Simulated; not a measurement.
TiFeH$_{2}$ single point

Input file of the program:

```yaml
crystal:
  lattice:
    - [4.733783, 0.0, 0.0]
    - [-0.579647, 4.687018, 0.0]
    - [0.0, 0.0, 2.850525]
  atoms:
    - { symbol: H, position: [0.0, 0.0, 0.0] }
    - { symbol: Ti, position: [0.274, 0.231, 0.5] }
    - { symbol: Ti, position: [0.726, 0.769, 0.5] }
    - { symbol: H, position: [0.5, 0.0, 0.0] }
    - { symbol: H, position: [0.0, 0.5, 0.5] }
    - { symbol: H, position: [0.5, 0.5, 0.0] }
    - { symbol: Fe, position: [0.2, 0.736, 0.0] }
    - { symbol: Fe, position: [0.8, 0.264, 0.0] }
  symmetry: { tolerance: 0.0003 }
kpoints:
  mp_grid: { grid: [5, 5, 8], shift: [0, 0, 0] }
  band_path:
    path:
      - [0.0, 0.0, 0.0]
      - [0.0, 0.0, 0.5]
      - [-0.5, 0.0, 0.5]
      - [-0.5, 0.0, 0.0]
      - [0.0, 0.0, 0.0]
      - [-0.5, 0.5, 0.0]
      - [-0.5, 0.5, 0.5]
      - [0.0, 0.0, 0.5]
      - [0.0, 0.5, 0.5]
      - [0.0, 0.5, 0.0]
      - [0.0, 0.0, 0.0]
    npoints: 6
magnetization:
  spin_polarized: false
scf:
  occupations: { method: fermi_dirac }
  lower_state_search: "off"
  max_iter: 200
hamiltonian:
  pseudopotentials: { kind: paw }
  xc: pbe
basis:
  ecutwfc: 420
  fft_grid_basis: typed
output:
  forces: true
  stress: true
  eigenvalues: true
  populations: true
  elf: true
  write_potential: true
  volumetric_format: npy
  dos:
    e_range: [-12, 8]
    de: 0.05
    projected: { site_lists: { Fe: [Fe], H: [H], Ti: [Ti] } }
checkpoint:
  read: saved_state
```

The saved state is an earlier solution for the same cell, perhaps on another mesh. 

Parts of the output:

```
Pseudopotentials: kind: paw
Pseudopotential: H, paw, valence charge 1, recommended cutoff 420 eV (normal), H.paw
Pseudopotential: Ti, paw, valence charge 12, recommended cutoff 420 eV (normal), Ti.paw
Pseudopotential: Fe, paw, valence charge 16, recommended cutoff 420 eV (normal), Fe.paw
Functional definition: PBE
  exchange = pbe_x(kappa = kappa, mu = beta*pi^2/3)
  correlation = pbe_c(beta = beta)
Crystal: 8 atoms, lattice volume = 63.246 Å³
Basis set: ecut = 420 eV, 1257 PW (Γ), exchange–correlation on 64×64×40 points (8 copies of the dense FFT grid, shifted against one another)
Bands: 38, of which v1, the nominal top of the filled ones, is band 30 counted from 1 (29 counted from 0)
Symmetry: 4 space group operations
Space group: P2/m (ITA 10), of the structure as read, at distance tolerance 1.2e-3 Å
k-points: 65 of 200
Initial density: read from a saved state, or passed on in memory by an earlier SCF of this step, an earlier step, the calling program or the single point that the run made first
Functional: x = pbe(κ = 0.804, μ = 0.2195), c = pbe(β = 0.0667)
Free energy (F): -14025.7504 eV
Harris-Foulkes:  -14025.7504 eV  (|F-HF|=3.91e-9)
Internal energy: -14025.5548 eV  (E = F + TS)
E sigma→0 (E₀):  -14025.6526 eV
Entropy (-TS):   -0.1956 eV (-24.447 meV/atom)
Fermi energy:    15.0579 eV
--- Per-component energies (eV) ---
  E_band       = -788.9879
  E_kinetic    = 1311.1162
  E_local      = -6415.2172  (includes V_loc(G=0)·N_el)
  E_nonlocal   = 452.8624
  E_hartree    = 2700.6156
  E_xc         = -470.9349
  E_vxc        = -599.9845  (∫ρ·V_xc dr)
  E_paw        = -4827.4672  (= ΣΔE_a)
  E_vpaw       = -938.9992  (= ΣTr[D̂ρ^β])
  E_aug_tail   = -0.0024  (compensation charges beyond the density's cutoff)
  E_ewald      = -6776.5274
  E_smearing   = -0.1956  (= −TS)
--- Stress (GPa, compression-positive) ---
       -7.8008      -1.4982       0.0000
       -1.4982      -7.8930       0.0000
        0.0000       0.0000      -8.5946
  P = ⅓ Tr σ = -8.0961 GPa (-80.961 kbar)
```

Absolute energies hang on the potentials; compare differences alone.

Origin: a database entry at a rescaled volume. Caveats: no spin polarisation, so a magnetic state may lie lower.

The run behind this (8 atoms in its input) took 13 s on one thread (processor not recorded). The program was a development build.
